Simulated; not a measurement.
**Relaxing Ge16CSe16**

Computed with an electronic-structure code, DFT PBE, scalar-relativistic, plane waves, PAW. (420 eV cutoff, 2×2×2 k-mesh, shifted by half a step, Gaussian smearing of 0.01 eV, no spin polarisation)

What was changed: C interstitial, charge +0, atoms relaxed at the host's cell.

In a supercell of 33 atoms the defect feels its periodic images.

Spin polarisation was left out.

Command:

```bash
dft run input.yaml --threads 4 --pin off --max-ram 10240MiB --backend cpu --events-out ev --progress --plain --runs-dir out
```

Input:

```yaml
crystal:
  lattice:
    - [0.0, 7.7594303933, 4.5342498549]
    - [0.0, -7.7594303933, 4.5342498549]
    - [11.1941423877, 0.0, 0.0]
  atoms:
    - { symbol: Ge, position: [0.3728425012, 0.7478425012, 0.126661942] }
    - { symbol: Ge, position: [0.1266103945, 1.0043759928, 0.1251066831] }
    - { symbol: Ge, position: [0.6402759159, 0.4969400273, 0.1323149116] }
    - { symbol: Ge, position: [0.8728425012, 0.2478425012, 0.126661942] }
    - { symbol: Ge, position: [0.8771574988, 0.0021574988, 0.873338058] }
    - { symbol: Ge, position: [0.6271574988, 0.2521574988, 0.873338058] }
    - { symbol: Ge, position: [0.1271574988, 0.7521574988, 0.873338058] }
    - { symbol: Ge, position: [0.3771574988, 0.5021574988, 0.873338058] }
    - { symbol: Ge, position: [0.7478425012, 0.8728425012, 0.373338058] }
    - { symbol: Ge, position: [0.4978425012, 0.1228425012, 0.373338058] }
    - { symbol: Ge, position: [0.9978425012, 0.6228425012, 0.373338058] }
    - { symbol: Ge, position: [0.2478425012, 0.3728425012, 0.373338058] }
    - { symbol: Ge, position: [0.5021574988, 0.8771574988, 0.626661942] }
    - { symbol: Ge, position: [0.2521574988, 0.1271574988, 0.626661942] }
    - { symbol: Ge, position: [0.7521574988, 0.6271574988, 0.626661942] }
    - { symbol: Ge, position: [0.0021574988, 0.3771574988, 0.626661942] }
    - { symbol: Se, position: [0.5621684228, 0.9371684228, 0.8525597404] }
    - { symbol: Se, position: [0.3252723833, 0.1925931249, 0.8500064264] }
    - { symbol: Se, position: [0.8121684228, 0.6871684228, 0.8525597404] }
    - { symbol: Se, position: [0.0621684228, 0.4371684228, 0.8525597404] }
    - { symbol: Se, position: [0.6878315772, 0.8128315772, 0.1474402596] }
    - { symbol: Se, position: [0.4519804639, 0.0621801338, 0.1456908056] }
    - { symbol: Se, position: [0.9378315772, 0.5628315772, 0.1474402596] }
    - { symbol: Se, position: [0.1880234047, 0.3209225094, 0.1516062831] }
    - { symbol: Se, position: [0.9371684228, 0.0621684228, 0.6474402596] }
    - { symbol: Se, position: [0.6871684228, 0.3121684228, 0.6474402596] }
    - { symbol: Se, position: [0.1871684228, 0.8121684228, 0.6474402596] }
    - { symbol: Se, position: [0.4371684228, 0.5621684228, 0.6474402596] }
    - { symbol: Se, position: [0.3128315772, 0.6878315772, 0.3525597404] }
    - { symbol: Se, position: [0.0628315772, 0.9378315772, 0.3525597404] }
    - { symbol: Se, position: [0.5628315772, 0.4378315772, 0.3525597404] }
    - { symbol: Se, position: [0.8128315772, 0.1878315772, 0.3525597404] }
    - { symbol: C, position: [0.3787418077, 0.2482174199, 0.0633105855] }
  host:
    lattice:
      - [11.1941423877, 0.0, 0.0]
      - [0.0, 3.8797151967, 0.0]
      - [0.0, 0.0, 4.5342498549]
    atoms:
      - { symbol: Ge, position: [0.126661942, 0.25, 0.1206850024] }
      - { symbol: Ge, position: [0.873338058, 0.75, 0.8793149976] }
      - { symbol: Ge, position: [0.373338058, 0.75, 0.6206850024] }
      - { symbol: Ge, position: [0.626661942, 0.25, 0.3793149976] }
      - { symbol: Se, position: [0.8525597404, 0.25, 0.4993368455] }
      - { symbol: Se, position: [0.1474402596, 0.75, 0.5006631545] }
      - { symbol: Se, position: [0.6474402596, 0.75, -0.0006631545] }
      - { symbol: Se, position: [0.3525597404, 0.25, 1.0006631545] }
basis:
  ecutwfc: 420
  xc_grid: 2
kpoints:
  mp_grid: { grid: [2, 2, 2], shift: [0.5, 0.5, 0.5] }
hamiltonian:
  xc: pbe
scf:
  occupations: { method: gaussian, width: 0.01 }
output:
  forces: true
  stress: false
  eigenvalues: true
  charged_corrections: { defect_position: [0.3875, 0.2625, 0.0625] }
  write_density: true
  write_potential: true
  elf: true
  volumetric_format: npy
relax:
  adjacent_minimum: "off"
  f_tol: 0.025
  max_steps: 45
```

F is the free energy.

Steps:

```csv
step,F − F(1) (eV),largest force component (eV/Å)
1,0.0000,1.001
2,-0.5753,1.450
3,-0.8415,0.781
4,-0.9758,0.410
5,-1.0786,0.654
6,-1.1934,0.651
7,-1.3755,0.735
8,-1.4919,0.985
9,-1.6248,0.397
10,-1.6969,0.482
11,-1.7222,0.325
12,-1.8054,0.261
13,-1.8956,0.253
14,-1.9640,0.184
15,-1.9954,0.176
16,-2.0101,0.091
17,-2.0173,0.059
18,-2.0028,0.127
19,-2.0211,0.025
20,-2.0222,0.015
```

Relaxed structure:

```
CELL_PARAMETERS angstrom
0.00000 7.75943 4.53425
0.00000 -7.75943 4.53425
11.19414 0.00000 0.00000
ATOMIC_POSITIONS crystal
Ge 0.37116 0.73625 0.12896
Ge 0.12264 0.05745 0.11315
Ge 0.54723 0.45302 0.11664
Ge 0.85466 0.26185 0.12447
Ge 0.89178 0.99618 0.87529
Ge 0.68072 0.26096 0.87399
Ge 0.13419 0.74855 0.87592
Ge 0.40115 0.52251 0.88630
Ge 0.74669 0.89214 0.37408
Ge 0.49948 0.13127 0.37555
Ge 0.97571 0.61540 0.36288
Ge 0.23376 0.37955 0.38247
Ge 0.50727 0.86482 0.62296
Ge 0.21738 0.08275 0.55792
Ge 0.76588 0.62975 0.62837
Ge 0.01264 0.37430 0.62393
Se 0.58078 0.93771 0.85127
Se 0.36247 0.19704 0.90047
Se 0.81893 0.68084 0.85489
Se 0.07760 0.43469 0.85356
Se 0.68603 0.83212 0.15561
Se 0.49013 0.06660 0.14414
Se 0.89890 0.56266 0.14205
Se 0.17162 0.35269 0.15776
Se 0.93803 0.05404 0.64393
Se 0.69738 0.31250 0.64893
Se 0.19049 0.79981 0.64587
Se 0.44808 0.55192 0.65520
Se 0.29955 0.69441 0.35635
Se 0.06581 0.94914 0.34861
Se 0.54111 0.43197 0.34564
Se 0.81922 0.21337 0.35962
C 0.37894 0.18848 0.08052
```

The run converged. It took 17 min on 4 threads of Arm Neoverse V2, on a shared host, peak memory 4.2 GiB.